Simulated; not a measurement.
Crystal: Bi2Te2Se.

```xyz
5
Lattice="2.1610 1.2476 10.5856 -2.1610 1.2476 10.5856 0.0000 -2.4953 10.5856" Properties=species:S:1:pos:R:3 pbc="T T T"
Bi    0.0000    0.0000   12.4398
Bi    0.0000    0.0000   19.3169
Te    0.0000    0.0000   24.7831
Te    0.0000    0.0000    6.9736
Se    0.0000    0.0000    0.0000
```

The cell is a database's computed one.

| Quantity | Value |
| --- | --- |
| Program | unnamed code |
| Task | relaxation of cell and atoms |
| Functional | RPBE |
| Dispersion | D4 |
| Potentials or basis | built-in PAW |
| Cutoff | 420 eV (not typed: the program's choice for these potentials) |
| k mesh | 7 × 7 × 7 |
| Occupations | fermi-dirac, width 0.05 eV |
| Spin | no spin polarisation |

At the start: volume 34.25 Å³/atom.

Problem. Where does the relaxation end?

Solution. It ends after 7 steps and the volume is 31.03 Å³/atom (-9.4 %); space group R-3m (No. 166, to 0.05 Å).

Step by step:
```csv
step,energy change (eV),largest force (eV/Å),volume (Å³)
1,0.0000,0.1741,171.24
2,-0.1168,0.3088,156.69
3,-0.1452,0.0528,152.89
4,-0.1561,0.0658,155.66
5,-0.1574,0.0167,155.17
6,-0.1574,0.0013,155.13
7,-0.1551,0.0016,155.13
```

Final structure:
```cif
data_structure
_symmetry_space_group_name_H-M 'P 1'
_symmetry_Int_Tables_number 1
_cell_length_a 10.1474
_cell_length_b 10.1474
_cell_length_c 10.1474
_cell_angle_alpha 24.267
_cell_angle_beta 24.267
_cell_angle_gamma 24.267
_cell_volume 155.13
loop_
_atom_site_label
_atom_site_type_symbol
_atom_site_fract_x
_atom_site_fract_y
_atom_site_fract_z
_atom_site_occupancy
Bi1 Bi 0.39514 0.39514 0.39514 1
Bi2 Bi 0.60486 0.60486 0.60486 1
Te1 Te 0.78895 0.78895 0.78895 1
Te2 Te 0.21105 0.21105 0.21105 1
Se1 Se 0.00000 0.00000 0.00000 1
```

Caveat: the plane-wave basis is chosen anew once the cell has moved, so the energies of steps on either side of that aren't comparable; the PAW data sets come from PBE, with cores solved anew for the run's functional, which leaves a small shift of forces and pressure.

The RPBE+D4 cell relaxation behind this (5 atoms in its input) needed 1.8 min of wall time on 2 threads of Intel Xeon at 2.5 GHz (Skylake/Cascade Lake), with a peak memory of 0.67 GiB. Launch command: `dft run input.yaml --threads 2 --pin off --max-ram 5632MiB --backend cpu --events-out ev --progress --plain --runs-dir out`. The host was shared, so the time is rough. The program was a development build.
